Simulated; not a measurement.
WO3:

```
CELL_PARAMETERS angstrom
3.80620 0.00000 0.00000
0.00000 3.80620 0.00000
0.00000 0.00000 3.80620
ATOMIC_POSITIONS crystal
W 0.00000 0.00000 0.00000
O 0.50000 0.00000 0.00000
O 0.00000 0.50000 0.00000
O 0.00000 0.00000 0.50000
```

The cell comes from a database or a generator and needn't be the stable form of this composition.

Program: an electronic-structure code. Alike in all runs: task band structure; potentials or basis built-in PAW; no spin polarisation; cell as given; k mesh 4 × 4 × 4; cutoff (eV) 420; smearing fermi-dirac 0.05 eV.

Q: Order these runs on this cell by their band gap on the k mesh, lowest first.
A. level HSE03
B. level B3LYP
C. level HSE06

A: A (1.44 eV), C (1.66 eV), B (2.05 eV).

Caveats: spin-orbit coupling is left out, which moves the levels of the heavy elements.

Cost: 3 timed runs behind this (inputs of 4 atoms) needed 50 to 71 s of wall time each, on one NVIDIA H100 GPU, with 2 threads of AMD EPYC 7R13 (Zen 3). The hosts were shared, and the program was a development build.
